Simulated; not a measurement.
Geometry optimisation: input, command and trajectory.

```yaml
crystal:
  lattice:
    - [11.7, 0.0, 0.0]
    - [0.0, 9.3, 0.0]
    - [0.0, 0.0, 5.0531301048]
  atoms:
    - { symbol: Pt, position: [0.3866284912, 0.5, 0.0], spin: 1.5 }
    - { symbol: Pt, position: [0.3866284912, 0.5, 0.5], spin: 1.5 }
    - { symbol: Pt, position: [0.6133715088, 0.5, 0.0], spin: 1.5 }
    - { symbol: Pt, position: [0.6133715088, 0.5, 0.5], spin: 1.5 }
basis:
  ecutwfc: 420
kpoints:
  mp_grid: { grid: [1, 1, 13] }
hamiltonian:
  xc: pbe
scf:
  occupations: { method: gaussian, width: 0.05 }
output:
  forces: true
  stress: true
  eigenvalues: true
  populations: true
  write_density: true
  write_potential: true
  elf: true
  volumetric_format: npy
magnetization:
  spin_polarized: true
relax:
  adjacent_minimum: "off"
  f_tol: 0.01
  max_steps: 45
  cell: { fix: [a, b, alpha, beta, gamma], stress_tol: 0.03 }
```

```bash
dft run input.yaml --threads 2 --pin off --max-ram 5120MiB --backend cpu --events-out ev --progress --plain --runs-dir out
```

Method: DFT PBE, scalar-relativistic, plane waves, PAW.

Of 8 frames 8 are shown, positions in Å and forces in eV/Å; the SCF threshold varies from step to step. Steps run on the plane waves of an earlier cell, with a Pulay correction in the pressure. The basis is chosen afresh for the last frame, the zero of the energies, and can be on the way; energy and pressure step there, also at an unchanged geometry. The mark taken_back stands on steps that the optimiser undid.

```xyz
4
Lattice="11.7000 0.0000 0.0000 0.0000 9.3000 0.0000 0.0000 0.0000 5.0531" Properties=species:S:1:pos:R:3:forces:R:3 pbc="T T T" step=1 free_energy_over_end_meV_per_atom=123.37 pressure_GPa=-1.74
Pt    4.5236    4.6500    0.0000    1.4020    0.0000    0.0000
Pt    4.5236    4.6500    2.5266    1.4020    0.0000    0.0000
Pt    7.1764    4.6500    0.0000   -1.4020    0.0000    0.0000
Pt    7.1764    4.6500    2.5266   -1.4020    0.0000    0.0000
4
Lattice="11.7000 0.0000 0.0000 0.0000 9.3000 0.0000 0.0000 0.0000 4.8763" Properties=species:S:1:pos:R:3:forces:R:3 pbc="T T T" step=2 free_energy_over_end_meV_per_atom=165.18 pressure_GPa=2.17 taken_back
Pt    4.7186    4.6500    0.0000   -3.8820    0.0000    0.0000
Pt    4.7186    4.6500    2.4382   -3.8820    0.0000    0.0000
Pt    6.9814    4.6500    0.0000    3.8820    0.0000    0.0000
Pt    6.9814    4.6500    2.4382    3.8820    0.0000    0.0000
4
Lattice="11.7000 0.0000 0.0000 0.0000 9.3000 0.0000 0.0000 0.0000 4.9504" Properties=species:S:1:pos:R:3:forces:R:3 pbc="T T T" step=3 free_energy_over_end_meV_per_atom=22.84 pressure_GPa=-0.83
Pt    4.5786    4.6500    0.0000    0.7600    0.0000    0.0000
Pt    4.5786    4.6500    2.4752    0.7600    0.0000    0.0000
Pt    7.1214    4.6500    0.0000   -0.7600    0.0000    0.0000
Pt    7.1214    4.6500    2.4752   -0.7600    0.0000    0.0000
4
Lattice="11.7000 0.0000 0.0000 0.0000 9.3000 0.0000 0.0000 0.0000 4.8872" Properties=species:S:1:pos:R:3:forces:R:3 pbc="T T T" step=4 free_energy_over_end_meV_per_atom=0.15 pressure_GPa=-0.11
Pt    4.6098    4.6500    0.0000    0.1490    0.0000    0.0000
Pt    4.6098    4.6500    2.4436    0.1490    0.0000    0.0000
Pt    7.0902    4.6500    0.0000   -0.1490    0.0000    0.0000
Pt    7.0902    4.6500    2.4436   -0.1490    0.0000    0.0000
4
Lattice="11.7000 0.0000 0.0000 0.0000 9.3000 0.0000 0.0000 0.0000 4.8821" Properties=species:S:1:pos:R:3:forces:R:3 pbc="T T T" step=5 free_energy_over_end_meV_per_atom=-0.44 pressure_GPa=0.00
Pt    4.6161    4.6500    0.0000    0.0310    0.0000    0.0000
Pt    4.6161    4.6500    2.4410    0.0310    0.0000    0.0000
Pt    7.0839    4.6500    0.0000   -0.0310    0.0000    0.0000
Pt    7.0839    4.6500    2.4410   -0.0310    0.0000    0.0000
4
Lattice="11.7000 0.0000 0.0000 0.0000 9.3000 0.0000 0.0000 0.0000 4.8850" Properties=species:S:1:pos:R:3:forces:R:3 pbc="T T T" step=6 free_energy_over_end_meV_per_atom=-0.50 pressure_GPa=0.01
Pt    4.6180    4.6500    0.0000    0.0040    0.0000    0.0000
Pt    4.6180    4.6500    2.4425    0.0040    0.0000    0.0000
Pt    7.0820    4.6500    0.0000   -0.0040    0.0000    0.0000
Pt    7.0820    4.6500    2.4425   -0.0040    0.0000    0.0000
4
Lattice="11.7000 0.0000 0.0000 0.0000 9.3000 0.0000 0.0000 0.0000 4.8873" Properties=species:S:1:pos:R:3:forces:R:3 pbc="T T T" step=7 free_energy_over_end_meV_per_atom=-0.50 pressure_GPa=0.00
Pt    4.6185    4.6500    0.0000    0.0000    0.0000    0.0000
Pt    4.6185    4.6500    2.4436    0.0000    0.0000    0.0000
Pt    7.0815    4.6500    0.0000    0.0000    0.0000    0.0000
Pt    7.0815    4.6500    2.4436    0.0000    0.0000    0.0000
4
Lattice="11.7000 0.0000 0.0000 0.0000 9.3000 0.0000 0.0000 0.0000 4.8873" Properties=species:S:1:pos:R:3:forces:R:3 pbc="T T T" step=8 free_energy_over_end_meV_per_atom=0.00 pressure_GPa=0.00
Pt    4.6185    4.6500    0.0000    0.0000    0.0000    0.0000
Pt    4.6185    4.6500    2.4436    0.0000    0.0000    0.0000
Pt    7.0815    4.6500    0.0000    0.0000    0.0000    0.0000
Pt    7.0815    4.6500    2.4436    0.0000    0.0000    0.0000
```

The run took 2.5 min on 2 threads of Intel(R) Xeon(R) Platinum 8259CL CPU @ 2.50GHz (Skylake/Cascade Lake) (shared host), peak memory 0.95 GiB.

Spin-orbit coupling is left out, which matters for the bands of heavy elements.